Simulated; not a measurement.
**AuCu3-type GdTl3**

Computed with an electronic-structure code (plane waves, PAW, 420 eV cutoff): PBEsol, scalar-relativistic, collinear spin, 8×8×8 k-mesh, Gaussian smearing of 0.05 eV; PAW files: the program's generated set soft_2.

```cif
data_structure
_symmetry_space_group_name_H-M 'P 1'
_symmetry_Int_Tables_number 1
_cell_length_a 4.6933
_cell_length_b 4.6933
_cell_length_c 4.6933
_cell_angle_alpha 90.000
_cell_angle_beta 90.000
_cell_angle_gamma 90.000
_cell_volume 103.38
loop_
_atom_site_label
_atom_site_type_symbol
_atom_site_fract_x
_atom_site_fract_y
_atom_site_fract_z
_atom_site_occupancy
Gd1 Gd 0.00000 0.00000 0.00000 1
Tl1 Tl 0.00000 0.50000 0.50000 1
Tl2 Tl 0.50000 0.50000 0.00000 1
Tl3 Tl 0.50000 0.00000 0.50000 1
```

The start was a prototype's sites filled with these elements; the Crystallography Open Database holds the compound in this structure.

Cell and atoms are those of this level's equilibrium.

```yaml
Space_group: Pm-3m (No. 221)
Volume: 25.85 Å³/atom
Band_gap: zero (metallic)
Density_of_states_at_the_Fermi_level: about 0.6 states/(eV·atom)
f_electrons_orthogonalised_atomic_orbitals: Gd 7.16
Formation_energy_from_the_elements_0_K_uncorrected: -0.33 eV/atom
Bulk_modulus_Birch–Murnaghan: 55 GPa
Pressure_derivative_B0′: 5.1
```

(1) What does PBEsol give for the site spin moments?

Answer:

(1) Gd 6.97 μB.

**What was measured.** A cell as deposited of cubic GdTl3 (space group Pm-3m), temperature not stated, from the Crystallography Open Database (1960), has a = 4.690 Å and 25.79 Å³/atom.

**Comparison.** The computed cell (4.693 Å, 25.85 Å³/atom) differs from the database's by +0.2 % in volume, about +0.1 % in length. Agreement this close is partly luck: the calculation is for a static lattice, the crystal has zero-point motion and thermal expansion, roughly 0.9 to 2.2 % in volume at 300 K (room temperature assumed) by Grüneisen's rule, γ·3k_BT/(B0·V0) with γ of 1 to 2.5.

Without a U the 4f levels of Gd lie too near the Fermi level, so their share of the states there, and what hangs on it, is overstated. For elements this heavy, spin–orbit coupling would shift levels and gaps; it isn't included here. Site moments are of spin, integrated over atomic spheres. Only parallel moments were tried, so the real magnetic order may be another.

Run times: 5 of the runs behind this (inputs of 4 atoms) took 12 to 68 s of wall time each (median 13 s), on 4 threads of Arm Neoverse N1. Launch command: `dft run input.yaml --threads 4 --pin off --max-ram 4096MiB --backend cpu --events-out ev --progress --plain --runs-dir out`. The hosts were shared, so the times are rough. The program was a development build.
